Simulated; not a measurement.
BAs from a database structure, 2 atoms and 18 valence electrons in a cell of about 27 Å³, was run 9 times in a PAW code, each time on 1 × NVIDIA H100 80GB HBM3 with 4 threads of AMD EPYC 7R13 Processor (Zen 3) (shared host).

```csv
run,k mesh,irreducible k,cutoff (eV),plane waves,bands,SCF iterations,wall time,peak host memory (GiB)
"G0W0, PBE, 81 empty bands, 120 eV",6×6×6,16,420,531,13,6,16 s,1.4
"G0W0, PBE, 202 empty bands, 220 eV",6×6×6,16,420,531,13,6,14 s,1.5
"G0W0, PBE, 372 empty bands, 300 eV",6×6×6,16,420,531,13,6,11 s,1.7
"G0W0, HSE06, 202 empty bands, 220 eV",6×6×6,16,420,531,13,10,74 s,1.7
"G0W0, r2SCAN, 202 empty bands, 220 eV",6×6×6,16,500,725,13,6,42 s,1.6
"G0W0, PBE0, 202 empty bands, 220 eV",6×6×6,16,420,531,13,10,100 s,1.7
"G0W0, PBE, 202 empty bands, 220 eV, plasmon pole",6×6×6,16,420,531,13,6,29 s,1.8
"G0W0, PBE, 44 empty bands, 80 eV",10×10×10,47,420,531,13,6,10 min,1.4
"G0W0, PBE, 202 empty bands, 220 eV, norm-conserving",6×6×6,16,1143,2421,13,7,59 s,1.6
```

The slowest run (G0W0, PBE, 44 empty bands, 80 eV) took about 50 times as long as the quickest (G0W0, PBE, 372 empty bands, 300 eV).
